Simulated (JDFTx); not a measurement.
# VRu under changes of volume

One of the cells (13.365 Å³/atom); the others are scaled copies at fixed shape and fractional positions:

```
Ru V
1.0
     2.99000    0.00000    0.00000
     0.00000    2.99000    0.00000
     0.00000    0.00000    2.99000
Ru V
1 1
Direct
  0.00000 0.00000 0.00000
  0.50000 0.50000 0.50000
```

* Program: JDFTx 1.7.0 (patched build)
* Functional: PBEsol
* Potentials or basis: PseudoDojo-SR-PBEsol-0.4.1-standard with smoothed tails
* Cutoff: 1143 eV
* Density cutoff: 9143 eV
* k mesh: 9 × 9 × 9
* Occupations: fermi-dirac, width 0.05 eV
* Spin: collinear spin, ferromagnetic start
* Starting moments: [1.0, 2.0] μB

| volume (Å³/atom) | energy over the lowest point (meV/atom) | pressure (GPa) | moment (μB per cell) |
| --- | --- | --- | --- |
| 12.564 | 23.70 | 13.4 | 0.26 |
| 12.831 | 6.74 | 6.9 | 0.41 |
| 13.098 | 0.00 | 1.1 | 0.51 |
| 13.365 | 2.34 | -4.1 | 0.60 |
| 13.633 | ? | ? | ? |
| 13.900 | 30.65 | -12.9 | 0.70 |
| 14.167 | 55.21 | -16.6 | 0.73 |

What does the run at 13.633 Å³/atom give?

Energy over the lowest point 12.78 meV/atom; pressure -8.7 GPa; moment 0.66 μB per cell.

Worked out: A Birch-Murnaghan fit of order 3 (a polynomial in V^(-2/3)) to the other rows has its minimum at 13.16 Å³/atom with B0 = V·E''(V) = 262 GPa and B' = 4.2. It gives 12.83 meV/atom at 13.633 Å³/atom, against the run's 12.78, and -dE/dV = -8.6 GPa, against -8.7. A parabola through the other rows of the moment, of slope 0.2 μB per Å³/atom there, gives 0.67 μB, against the run's 0.66.

Energies are extrapolated to zero smearing.

Time and hardware: 7 timed runs behind this (PBEsol equation of state; inputs of 2 atoms) needed 72 to 78 s of wall time each (median 74 s), on one thread of AMD EPYC 9R45 (Zen 5). Launch command: `jdftx -c 1 -i VRu.in -o VRu.out`. The hosts were shared with other jobs.
